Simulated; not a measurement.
Does MoWSe4 in P-6m2 form from MoSe2 and WSe2?

Plane-wave DFT with scalar-relativistic PAW potentials, cutoff 420 eV, Γ-centred meshes chosen by cell and gap, Gaussian smearing with energies taken to zero width. Every cell was relaxed (cell and atoms) in a run of its own, within the symmetry of its start. Functional: PBEsol.

The ternary relaxed to P-6m2, 6 atoms in the computed cell, a = 3.270 Å, c = 13.173 Å; sites (symmetry × multiplicity) Mo -6m2 × 1, W -6m2 × 1, Se 3m. × 2 + 3m. × 2.

Total energies hold large constants for each element; a whole number of eV per atom of each element is taken off below, which cancels in a balanced reaction.

```csv
compound,lowest structure computed,structures tried,V (Å³/atom),gap on mesh (eV),"E (eV per formula unit, common shift removed)"
MoWSe4,P-6m2,1,20.33,1.04,-4.8064
MoSe2,P6_3/mmc,4,20.24,0.91,-3.0397
WSe2,P6_3/mmc,5,20.42,1.04,-1.7670
```

Balance the reaction and work out its energy at 0 K.

The balance is MoSe2 + WSe2 → MoWSe4. ΔE = 0.000 eV per formula unit, 0.1 meV/atom, and the volume changes by 0.0 %. That is within the noise of separate runs, so the calculation can't tell. Against the elements it is bound by 0.66 eV/atom, many times the size of this reaction energy: the binaries together are bound more strongly still, and stability is decided by the small difference. A lower form of a binary that wasn't tried would raise the value, and a lower form of the ternary would lower it.

Spin-orbit coupling is left out, which matters for the bands of heavy elements. An odd mesh misses points on the zone edge, so a gap read on it can be too wide. Each cell of MoSe2, MoWSe4, WSe2 holds layers, and where no dispersion correction was added their binding is poorly described.

Run times: 6 timed runs behind this took 0.53 s to 3.3 min of wall time each (median 22 s), on 1 to 4 threads of Arm Neoverse V1 or Intel Xeon 6975P-C (Granite Rapids), where recorded. Some hosts were shared with other jobs. The program was a development build.
